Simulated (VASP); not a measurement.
# SiO2 (P3_121) in VASP: band structure with PBE

Aim: the band structure of SiO2 with PBE.

All numbers are computed with VASP 6.6.1; they aren't measurements. Logs are shortened: lines on timing, memory, paths and dates and some standing lists are left out, and cuts for length are marked.

### Step 1. The crystal as given

It takes space group P3_121 (No. 152, trigonal). The conventional cell has a = 5.013 Å, b = 5.013 Å, c = 5.501 Å, α = 90.00°, β = 90.00°, γ = 120.00°. Si (site symmetry 2) has 4 O at 1.63 Å as nearest neighbours. Around O (site symmetry 1) lie 2 Si at 1.63 Å.

### Step 2. Band structure, PBE

INCAR

```
PREC     = Accurate       # precision mode
ENCUT    = 520            # plane-wave cutoff, eV
EDIFF    = 1E-7           # SCF threshold, eV
ISMEAR   = 0              # smearing method
SIGMA    = 0.03           # smearing width, eV
LREAL    = False          # projectors in reciprocal space
LASPH    = True           # aspherical terms in the spheres
NELM     = 80             # most SCF steps
ALGO     = Normal         # electronic algorithm
ISIF     = 2              # what is computed and relaxed
LWAVE    = False          # write WAVECAR
LCHARG   = False          # write CHGCAR
GGA      = PE             # functional
NBANDS   = 34             # bands
ICORELEVEL= 1            
KPAR     = 2
```

KPOINTS

```
Automatic mesh
0
Gamma
  6 6 5
```

POSCAR

```
SiO2                                    
1.0
    5.0126011210     -0.0000000000     -0.0000000000
   -2.5063005605      4.3410399098      0.0000000000
    0.0000000000      0.0000000000      5.5010919850
  Si              O             
     3     6
Direct
     0.5247645129087450    1.0000000000000000    0.3333333300000021
     1.0000000000000000    0.5247645129087450    0.6666666699999979
     0.4752354870912550    0.4752354870912550    0.0000000000000000
     0.1565689035629117    0.4145337160876322    0.8736397805282673
     0.5854662839123608    0.7420351874752723    0.2069731105282624
     0.2579648125247276    0.8434310964370882    0.5403064505282652
     0.4145337160876393    0.1565689035629117    0.1263602194717325
     0.7420351874752794    0.5854662839123679    0.7930268894717306
     0.8434310964370882    0.2579648125247276    0.4596935494717346
```

KPOINTS_OPT

```
explicit points
186
Reciprocal
 0.0000000000  0.0000000000  0.0000000000 1
 0.0263157895  0.0000000000  0.0000000000 1
 0.0526315789  0.0000000000  0.0000000000 1
 0.0789473684  0.0000000000  0.0000000000 1
 0.1052631579  0.0000000000  0.0000000000 1
 0.1315789474  0.0000000000  0.0000000000 1
[... 178 lines left out ...]
 0.5000000000  0.0000000000  0.5000000000 1
 0.5000000000  0.0000000000  0.0000000000 1
```

Potentials or basis: VASP PAW PBE potentials, release 64 (Si, O).

The run is started by

```console
cat potpaw_PBE.64/Si/POTCAR potpaw_PBE.64/O/POTCAR > POTCAR
mpirun -np 2 vasp_std > vasp.out
```

OUTCAR:

```text
PREC = Accurate
   ENCUT = 520
   EDIFF = 1E-7
   ISMEAR = 0
   LREAL = False
   LASPH = True
   NELM = 80
   ISIF = 2
   GGA = PE

 ion  position               nearest neighbor table
   1  0.525  0.000  0.333-   9 1.63   5 1.63   7 1.63   6 1.63   3 3.11   3 3.11   2 3.11   2 3.11

   2  0.000  0.525  0.667-   6 1.63   8 1.63   4 1.63   9 1.63   3 3.11   3 3.11   1 3.11   1 3.11

   3  0.475  0.475  0.000-   7 1.63   4 1.63   5 1.63   8 1.63   1 3.11   1 3.11   2 3.11   2 3.11

   4  0.157  0.415  0.874-   3 1.63   2 1.63
   5  0.585  0.742  0.207-   1 1.63   3 1.63
   6  0.258  0.843  0.540-   2 1.63   1 1.63
   7  0.415  0.157  0.126-   3 1.63   1 1.63
   8  0.742  0.585  0.793-   2 1.63   3 1.63
   9  0.843  0.258  0.460-   1 1.63   2 1.63

  LATTYP: Found a hexagonal cell.
 ALAT       =     5.0126011210
 C/A-ratio  =     1.0974525705

  Lattice vectors:

 A1 = (   5.0126011210,   0.0000000000,   0.0000000000)
 A2 = (  -2.5063005605,   4.3410399098,   0.0000000000)
 A3 = (   0.0000000000,   0.0000000000,   5.5010919850)

Analysis of symmetry for initial positions (statically):
=====================================================================
 Subroutine PRICEL returns:
 Original cell was already a primitive cell.

 Routine SETGRP: Setting up the symmetry group for a
 hexagonal supercell.

 Subroutine GETGRP returns: Found  6 space group operations
 (whereof  2 operations were pure point group operations)
 out of a pool of 24 trial point group operations.

The static configuration has the point symmetry C_2 .
 The point group associated with its full space group is D_3 .

Analysis of symmetry for dynamics (positions and initial velocities):
=====================================================================
 Subroutine PRICEL returns:
 Original cell was already a primitive cell.

 Routine SETGRP: Setting up the symmetry group for a
 hexagonal supercell.

 Subroutine GETGRP returns: Found  6 space group operations
 (whereof  2 operations were pure point group operations)
 out of a pool of 24 trial point group operations.

The dynamic configuration has the point symmetry C_2 .
 The point group associated with its full space group is D_3 .

 Subroutine INISYM returns: Found  6 space group operations
 (whereof  2 operations are pure point group operations),
 and found     1 'primitive' translations

----------------------------------------------------------------------------------------

                                     Primitive cell

  volume of cell :     119.7032

  direct lattice vectors                    reciprocal lattice vectors
     5.012601121  0.000000000  0.000000000     0.199497222  0.115179775  0.000000000
    -2.506300561  4.341039910  0.000000000     0.000000000  0.230359550  0.000000000
     0.000000000  0.000000000  5.501091985     0.000000000  0.000000000  0.181782090

  length of vectors
     5.012601121  5.012601121  5.501091985     0.230359550  0.230359550  0.181782090

  position of ions in fractional coordinates (direct lattice)
     0.524764513  0.000000000  0.333333330
     1.000000000  0.524764513  0.666666670
     0.475235487  0.475235487  0.000000000
     0.156568904  0.414533716  0.873639781
     0.585466284  0.742035187  0.206973111
     0.257964813  0.843431096  0.540306451
     0.414533716  0.156568904  0.126360219
     0.742035187  0.585466284  0.793026889
     0.843431096  0.257964813  0.459693549

  ion indices of the primitive-cell ions
   primitive index   ion index
                 1           1
                 2           2
                 3           3
                 4           4
                 5           5
                 6           6
                 7           7
                 8           8
                 9           9

----------------------------------------------------------------------------------------

 KPOINTS: Automatic mesh

Automatic generation of k-mesh.
 Grid dimensions read from file:
 generate k-points for:    6    6    5

 Generating k-lattice:

  Cartesian coordinates                     Fractional coordinates (reciprocal lattice)
     0.033249537  0.019196629  0.000000000     0.166666667 -0.000000000  0.000000000
     0.000000000  0.038393258  0.000000000     0.000000000  0.166666667  0.000000000
     0.000000000  0.000000000  0.036356418     0.000000000  0.000000000  0.200000000

  Length of vectors
     0.038393258  0.038393258  0.036356418

  Shift w.r.t. Gamma in fractional coordinates (k-lattice)
     0.000000000  0.000000000  0.000000000

 Subroutine IBZKPT returns following result:
 ===========================================

 Found     27 irreducible k-points:

 Following reciprocal coordinates:
            Coordinates               Weight
  0.000000  0.000000  0.000000      1.000000
  0.166667  0.000000  0.000000      6.000000
  0.333333  0.000000  0.000000      6.000000
  0.500000  0.000000  0.000000      3.000000
  0.166667  0.166667  0.000000      6.000000
  0.333333  0.166667  0.000000     12.000000
[... 16 lines left out ...]
  0.500000  0.000000  0.400000      6.000000
  0.166667  0.166667  0.400000     12.000000
 [... further k-points ...]
   k-points           NKPTS =     27   k-points in BZ     NKDIM =     27   number of bands    NBANDS=     34
   number of dos      NEDOS =    301   number of ions     NIONS =      9
   total plane-waves  NPLWV =  67200
   dimension x,y,z NGX =    40 NGY =   40 NGZ =   42
   dimension x,y,z NGXF=    80 NGYF=   80 NGZF=   84
   ions per type =               3   6
   NGX,Y,Z   is equivalent  to a cutoff of  13.27, 13.27, 12.69 a.u.
   NGXF,Y,Z  is equivalent  to a cutoff of  26.53, 26.53, 25.39 a.u.
 SYSTEM =  unknown system
   PREC   = accura    normal or accurate (medium, high low for compatibility)
   ISTART =      0    job   : 0-new  1-cont  2-samecut
   ICHARG =      2    charge: 1-file 2-atom 10-const
   ISPIN  =      1    spin polarized calculation?
   LNONCOLLINEAR =      F non collinear calculations
   LSORBIT =      F    spin-orbit coupling
   LASPH  =      T    aspherical Exc in radial PAW
   ENCUT  =  520.0 eV  38.22 Ry    6.18 a.u.   9.32  9.32 10.23*2*pi/ulx,y,z
   NELM   =     80;   NELMIN=  2; NELMDL= -5     # of ELM steps
   EDIFF  = 0.1E-06   stopping-criterion for ELM
   LREAL  =      F    real-space projection
   EDIFFG = 0.1E-05   stopping-criterion for IOM
   NSW    =      0    number of steps for IOM
   IBRION =     -1    ionic relax: 0-MD 1-quasi-New 2-CG
   NFREE  =      0    steps in history (QN), initial steepest desc. (CG)
   ISIF   =      2    stress and relaxation
   ISYM   =      2    0-nonsym 1-usesym 2-fastsym
   POTIM  = 0.5000    time-step for ionic-motion
   TEBEG  =    0.0;   TEEND  =   0.0 temperature during run
   PSTRESS=    0.0 pullay stress
   NELECT =      48.0000    total number of electrons
   NUPDOWN=      -1.0000    fix difference up-down
   EMIN   =  10.00;   EMAX   =-10.00  energy-range for DOS
   EFERMI =   0.00;   METHOD = LEGACY
   ISMEAR =     0;   SIGMA  =   0.03  broadening in eV -4-tet -1-fermi 0-gaus
   EFERMI_NEDOS =   21; number of points for ismear=-14 and -15
   IALGO  =     38    algorithm
   IMIX   =      4    mixing-type and parameters
     AMIX     =   0.40;   BMIX     =  1.00
     AMIX_MAG =   1.60;   BMIX_MAG =  1.00
  volume/ion in A,a.u.               =      13.30        89.76
  Fermi-wavevector in a.u.,A,eV,Ry     =   1.207221  2.281316 19.828880  1.457382
  Thomas-Fermi vector in A             =   2.342865
   LORBIT       =      0    0 simple, 1 ext, 2 COOP (PROOUT), +10 PAW based schemes
   GGA     = PE    functional components
   LHFCALC =     F    Hartree Fock is set to
   AEXX    =    0.0000 exact exchange contribution
   IVDW    =     0    specifies the selected vdW correction
   LEPSILON=     F    determine dielectric tensor
   LRPA    =     F    only Hartree local field effects (RPA)
 non-spin polarized calculation
 Gauss-broadening in eV      SIGMA  =   0.03
  energy-cutoff  :      520.00
  volume of cell :      119.70
 maximum number of plane-waves:      3266
 NGX is ok and might be reduce to    40
   NGX = 19   NGY = 19   NGZ = 21

 number of electron      47.9999994 magnetization

 Free energy of the ion-electron system (eV)
  ---------------------------------------------------
  ext. energy  EPLUGINS =         0.00000000
  ---------------------------------------------------
  free energy    TOTEN  =       -71.14399603 eV

  energy without entropy =      -71.14399603  energy(sigma->0) =      -71.14399603

 the core state eigenenergies are
   1-  1s  -1778.4836  2s   -131.9644  2p    -88.0189
   2-  1s  -1778.4836  2s   -131.9644  2p    -88.0189
   3-  1s  -1778.4836  2s   -131.9644  2p    -88.0189
   4-  1s   -502.8097
   5-  1s   -502.8097
   6-  1s   -502.8097
   7-  1s   -502.8097
   8-  1s   -502.8097
   9-  1s   -502.8097

 E-fermi :   0.8638     XC(G=0):  -8.9249

 val. band max:        0.6689705350   @ k =   0.3333   0.3333   0.0000
 cond. band min:       6.3636555376   @ k =   0.0000   0.0000   0.0000
 fundamental gap:      5.6946850026
 Fermi energy:         0.8638433882

 k-point     1 :       0.0000    0.0000    0.0000
  band No.  band energies     occupation
      1     -18.5815      2.00000
      2     -17.1370      2.00000
      3     -17.1370      2.00000
      4     -16.5382      2.00000
      5     -16.5001      2.00000
      6     -16.5001      2.00000
[... 26 lines left out ...]
     33      13.2525      0.00000
     34      13.2722      0.00000

 k-point     2 :       0.1667    0.0000    0.0000
  band No.  band energies     occupation
      1     -18.5055      2.00000
      2     -17.2291      2.00000
      3     -17.1280      2.00000
      4     -16.5511      2.00000
      5     -16.5133      2.00000
      6     -16.5056      2.00000
[... 26 lines left out ...]
     33      12.9253      0.00000
     34      13.1170      0.00000
[... 775 lines left out ...]
     33      12.0000      0.00000
     34      12.3734      0.00000

 k-point    24 :       0.1667    0.1667    0.4000
  band No.  band energies     occupation
      1     -18.1545      2.00000
      2     -17.8443      2.00000
      3     -16.8839      2.00000
      4     -16.5600      2.00000
      5     -16.5299      2.00000
      6     -16.5146      2.00000
[... 26 lines left out ...]
     33      12.4085      0.00000
     34      12.6665      0.00000

 [... further k-points ...]

------------------------ aborting loop because EDIFF is reached ----------------------------------------

  FORCE on cell =-STRESS in cart. coord.  units (eV):
  Direction    XX          YY          ZZ          XY          YZ          ZX
  --------------------------------------------------------------------------------------
  -------------------------------------------------------------------------------------
  Total        0.1973212      0.1973212      0.2335843      0.0000000      0.0000000      0.0000000
  in kB        2.6410620      2.6410620      3.1264278      0.0000000      0.0000000      0.0000000
  external PRESSURE =       2.8028506 kB  Pullay stress =       0.0000000 kB

 VOLUME and BASIS-vectors are now :
 -----------------------------------------------------------------------------
  energy-cutoff  :      520.00
  volume of cell :      119.70
      direct lattice vectors                 reciprocal lattice vectors
     5.012601121  0.000000000  0.000000000     0.199497222  0.115179775  0.000000000
    -2.506300561  4.341039910  0.000000000     0.000000000  0.230359550  0.000000000
     0.000000000  0.000000000  5.501091985     0.000000000  0.000000000  0.181782090

 POSITION                                       TOTAL-FORCE (eV/Angst)
 -----------------------------------------------------------------------------------
      2.63044      0.00000      1.83370        -0.001763      0.000000      0.000000
     -1.31522      2.27802      3.66739         0.000881     -0.001526     -0.000000
      1.19108      2.06302      0.00000         0.000881      0.001526      0.000000
     -0.25413      1.79951      4.80597         0.001914     -0.005401      0.001442
      1.07495      3.22120      1.13858         0.003720      0.004358      0.001442
     -0.82082      3.66137      2.97228        -0.005634      0.001043      0.001442
      1.68548      0.67967      0.69512        -0.005634     -0.001043     -0.001442
      2.25217      2.54153      4.36251         0.001914      0.005401     -0.001442
      3.58125      1.11984      2.52882         0.003720     -0.004358     -0.001442
 -----------------------------------------------------------------------------------
    total drift:                                0.000017      0.000009      0.000000

  FREE ENERGIE OF THE ION-ELECTRON SYSTEM (eV)
  ---------------------------------------------------
  free  energy   TOTEN  =       -71.1439960286 eV

  energy  without entropy=      -71.1439960286  energy(sigma->0) =      -71.14399603
```

Run time: 3 min. Hardware: 2 MPI ranks of Intel Xeon 6975P-C (Granite Rapids), shared host; peak memory 0.32 GiB.

What came out:

- Free energy: -71.1440 eV
- Pressure: 0.3 GPa
- Largest force: 0.006 eV/Å
- Band gap on the k mesh: 5.69 eV, indirect (least direct gap 6.02 eV)
- Band gap along the path: 5.69 eV, indirect (least direct gap 5.99 eV)

Forces in eV/Å, atoms in the order of the input:
```
Si  -0.002  0.000  0.000
Si   0.001 -0.002  0.000
Si   0.001  0.002  0.000
O    0.002 -0.005  0.001
O    0.004  0.004  0.001
O   -0.006  0.001  0.001
O   -0.006 -0.001 -0.001
O    0.002  0.005 -0.001
O    0.004 -0.004 -0.001
```

Levels at the corners of the path, in eV from the valence-band top:
```tsv
point	band 20	band 21	band 22	band 23	band 24	band 25	band 26	band 27	band 28	band 29
Γ	-0.95	-0.95	-0.53	-0.33	-0.33	5.69	9.09	9.09	9.37	9.37
M	-1.07	-1.02	-0.79	-0.26	-0.02	7.86	8.64	9.44	9.51	10.15
M	-1.07	-1.02	-0.79	-0.26	-0.02	7.86	8.64	9.44	9.51	10.15
K	-1.23	-1.23	-0.42	-0.42	0.00	8.57	8.57	9.09	9.95	10.23
K	-1.23	-1.23	-0.42	-0.42	0.00	8.57	8.57	9.09	9.95	10.23
Γ	-0.95	-0.95	-0.53	-0.33	-0.33	5.69	9.09	9.09	9.37	9.37
Γ	-0.95	-0.95	-0.53	-0.33	-0.33	5.69	9.09	9.09	9.37	9.37
A	-1.54	-1.14	-0.14	-0.14	-0.12	7.60	7.60	8.81	9.55	9.55
A	-1.54	-1.14	-0.14	-0.14	-0.12	7.60	7.60	8.81	9.55	9.55
L	-1.14	-0.85	-0.77	-0.60	-0.20	8.40	8.97	9.42	9.59	9.97
L	-1.14	-0.85	-0.77	-0.60	-0.20	8.40	8.97	9.42	9.59	9.97
H	-0.91	-0.91	-0.76	-0.57	-0.57	8.42	9.56	9.56	9.81	9.81
H	-0.91	-0.91	-0.76	-0.57	-0.57	8.42	9.56	9.56	9.81	9.81
A	-1.54	-1.14	-0.14	-0.14	-0.12	7.60	7.60	8.81	9.55	9.55
L	-1.14	-0.85	-0.77	-0.60	-0.20	8.40	8.97	9.42	9.59	9.97
M	-1.07	-1.02	-0.79	-0.26	-0.02	7.86	8.64	9.44	9.51	10.15
K	-1.23	-1.23	-0.42	-0.42	0.00	8.57	8.57	9.09	9.95	10.23
H	-0.91	-0.91	-0.76	-0.57	-0.57	8.42	9.56	9.56	9.81	9.81
```

Core levels (eV, on the scale of the bands):
```tsv
atom	levels
1 Si	1s -1778.5, 2s -132.0, 2p -88.0
2 Si	1s -1778.5, 2s -132.0, 2p -88.0
3 Si	1s -1778.5, 2s -132.0, 2p -88.0
4 O	1s -502.8
5 O	1s -502.8
6 O	1s -502.8
```

Expect the measured gap to be larger: semilocal functionals such as PBE lack the derivative discontinuity.
